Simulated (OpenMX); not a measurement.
# CoTe (P6_3/mmc) in OpenMX: reference runs, part 2 of 2

OpenMX 3.8.5.

## 3. Single point, PBE, collinear spin, ferromagnetic start (atoms moved at random, drawn with an rms of 0.05 Å)

CoTe.dat

```
System.CurrrentDirectory             ./
System.Name                          CoTe
DATA.PATH                            ./DFT_DATA13
level.of.stdout                      1
level.of.fileout                     0
Species.Number                       2
<Definition.of.Atomic.Species
  Te  Te7.0-s3p2d2f1         Te_PBE13
  Co  Co6.0H-s3p2d2          Co_PBE13H
Definition.of.Atomic.Species>

Atoms.Number                         4
Atoms.SpeciesAndCoordinates.Unit     FRAC
<Atoms.SpeciesAndCoordinates
    1  Te    0.6570660000    0.3194060000    0.7530240000   8.000  8.000
    2  Te    0.3256550000    0.6676470000    0.2446120000   8.000  8.000
    3  Co    0.0080370000    0.0029860000    0.5088670000   9.500  7.500
    4  Co   -0.0028770000   -0.0060980000   -0.0035660000   9.500  7.500
Atoms.SpeciesAndCoordinates>

Atoms.UnitVectors.Unit               Ang
<Atoms.UnitVectors
     3.8860000000    0.0000000000    0.0000000000
    -1.9430000000    3.3653747191    0.0000000000
     0.0000000000    0.0000000000    5.3600000000
Atoms.UnitVectors>

scf.XcType                           GGA-PBE
scf.SpinPolarization                 on
scf.ElectronicTemperature            580.226
scf.energycutoff                     500.0
scf.maxIter                          160
scf.EigenvalueSolver                 band
scf.Kgrid                            9 9 5
scf.Mixing.Type                      rmm-diisk
scf.Init.Mixing.Weight               0.01
scf.Min.Mixing.Weight                0.001
scf.Max.Mixing.Weight                0.2
scf.Mixing.History                   40
scf.Mixing.StartPulay                15
scf.criterion                        1.0e-8
scf.stress.tensor                    on
MD.Type                              nomd
```

Potentials or basis: OpenMX 2013 PBE set, Te7.0-s3p2d2f1, Co6.0H-s3p2d2, grid cutoff 500 Ry.

Started as:

```console
$ openmx CoTe.dat -nt 1 > CoTe.std
```

CoTe.out:

```text
Required cutoff energy (Ryd) for 3D-grids = 500.0000
      Used cutoff energy (Ryd) for 3D-grids = 494.1516, 494.1516, 498.6978
  Num. of grids of a-, b-, and c-axes = 45, 45, 72

  Num.Grid1.    45
  Num.Grid2.    45
  Num.Grid3.    72

  Cell_Volume =    473.039624487862 (Bohr^3)
  GridVol     =      0.003244441869 (Bohr^3)
  Cell vectors (bohr) of the grid cell (gtv)
    gtv_a =  0.163188337592,  0.000000000000,  0.000000000000
    gtv_b = -0.081594168796,  0.141325245955,  0.000000000000
    gtv_c =  0.000000000000,  0.000000000000,  0.140679601372
    |gtv_a| =  0.163188337592
    |gtv_b| =  0.163188337591
    |gtv_c| =  0.140679601372

***********************************************************

***********************************************************
                  SCF history at MD= 1
***********************************************************

   SCF=   1  NormRD=  1.000000000000  Uele= -78.859828596057
   SCF=   2  NormRD=  6.046037976503  Uele= -78.966649744340
   SCF=   3  NormRD=  6.024342232472  Uele= -78.975391493641
   SCF=   4  NormRD=  5.104735688498  Uele= -80.213522636221
   SCF=   5  NormRD=  4.634040938399  Uele= -80.424567154874
[... 332 lines left out ...]
            multiple
  s           0    0.999316583  0.999316584   1.998633168  -0.000000001
   sum over m      0.999316583  0.999316584   1.998633168  -0.000000001
  s           1    0.207515651  0.207515659   0.415031311  -0.000000008
   sum over m      0.207515651  0.207515659   0.415031311  -0.000000008
  s           2   -0.005392721 -0.005392722  -0.010785443   0.000000001
   sum over m     -0.005392721 -0.005392722  -0.010785443   0.000000001
   sum over m+mul  1.201439514  1.201439522   2.402879035  -0.000000008
  px          0    0.998612713  0.998612712   1.997225425   0.000000001
  py          0    0.998657675  0.998657674   1.997315350   0.000000001
  pz          0    0.998775471  0.998775470   1.997550941   0.000000001
   sum over m      2.996045859  2.996045856   5.992091716   0.000000003
  px          1    0.078610407  0.078610415   0.157220823  -0.000000008
[... 36 lines left out ...]
  d3z^2-r^2   0    0.794474037  0.794474470   1.588948507  -0.000000433
  dx^2-y^2    0    0.800847204  0.800847393   1.601694597  -0.000000189
  dxy         0    0.805441896  0.805442081   1.610883977  -0.000000184
  dxz         0    0.773142572  0.773142855   1.546285427  -0.000000283
  dyz         0    0.777516036  0.777516349   1.555032384  -0.000000313
   sum over m      3.951421745  3.951423148   7.902844893  -0.000001403
  d3z^2-r^2   1    0.000225746  0.000225752   0.000451498  -0.000000006
  dx^2-y^2    1    0.003244282  0.003244285   0.006488567  -0.000000003
  dxy         1    0.003422761  0.003422764   0.006845525  -0.000000003
  dxz         1    0.006399480  0.006399486   0.012798965  -0.000000006
  dyz         1    0.006491005  0.006491012   0.012982017  -0.000000007
   sum over m      0.019783273  0.019783299   0.039566572  -0.000000026
   sum over m+mul  3.971205018  3.971206447   7.942411465  -0.000001429

***********************************************************
       xyz-coordinates (Ang) and forces (Hartree/Bohr)
***********************************************************

<coordinates.forces
  4
    1    Te     1.93275   1.07492   4.03621   0.002640189617  0.008414041041 -0.003598272355
    2    Te    -0.03174   2.24688   1.31112   0.006325594856 -0.003809263758  0.007486589544
    3    Co     0.02543   0.01005   2.72753  -0.005502712008 -0.003629938450 -0.010058277659
    4    Co     1.94367   3.34485   5.34089  -0.003782983956 -0.000326075304  0.007307925624
coordinates.forces>

***********************************************************
       Fractional coordinates of the final structure
***********************************************************

     1     Te     0.65706600000000   0.31940600000000   0.75302400000000
     2     Te     0.32565500000000   0.66764700000000   0.24461200000000
     3     Co     0.00803700000000   0.00298600000000   0.50886700000000
     4     Co     0.99712300000000   0.99390200000000   0.99643400000000
```

CoTe.std:

```text
*******************************************************
 Welcome to OpenMX   Ver. 3.8.5
 Copyright (C), 2002-2014, T. Ozaki
 OpenMX comes with ABSOLUTELY NO WARRANTY.
 This is free software, and you are welcome to
 redistribute it under the constitution of the GNU-GPL.
*******************************************************
[... 233 lines left out ...]
  Uzs   =       0.000000000000
  Uzo   =       0.000000000000
  Uef   =       0.000000000000
  UvdW  =       0.000000000000
  Utot  =    -490.799593388711

*******************************************************
             MD or geometry opt. at MD = 1
*******************************************************

outputting data on grids to files...

The calculation was normally finished.
```

Run time: 17 min. Hardware: 1 thread of Arm Neoverse V1, shared host; peak memory 1.6 GiB.

What came out:

```yaml
Free_energy: -13355.3704 eV
Pressure: 5.9 GPa
Largest_force: 0.618 eV/Å
Band_gap_on_the_k_mesh: none (metal or under the smearing width)
Net_moment: 0.00 μB per cell
Mulliken_charges: Te -0.19; Co +0.20, +0.19 e
```

Forces in eV/Å, atoms in the order of the input:
```
Te   0.136  0.433 -0.185
Te   0.325 -0.196  0.385
Co  -0.283 -0.187 -0.517
Co  -0.195 -0.017  0.376
```

Levels at points of the mesh, in eV from the Fermi level:
Spin up:
```csv
k point,band 31,band 32,band 33,band 34,band 35,band 36
"(0.00, 0.00, 0.00)",-0.68,-0.68,0.47,1.28,2.08,2.18
```
Spin down:
| k point | band 30 | band 31 | band 32 | band 33 | band 34 | band 35 | band 36 | band 37 |
| --- | --- | --- | --- | --- | --- | --- | --- | --- |
| (0.00, 0.00, 0.00) | -0.82 | -0.68 | -0.68 | 0.47 | 1.28 | 2.08 | 2.18 | 2.59 |

Caveat: Mulliken charges move with the basis; the starting moments collapsed, and a magnetic state may lie lower; the basis of atomic orbitals isn't converged, which shifts pressures, moduli and gaps. Spin-orbit coupling is left out, which matters for the levels of Te.
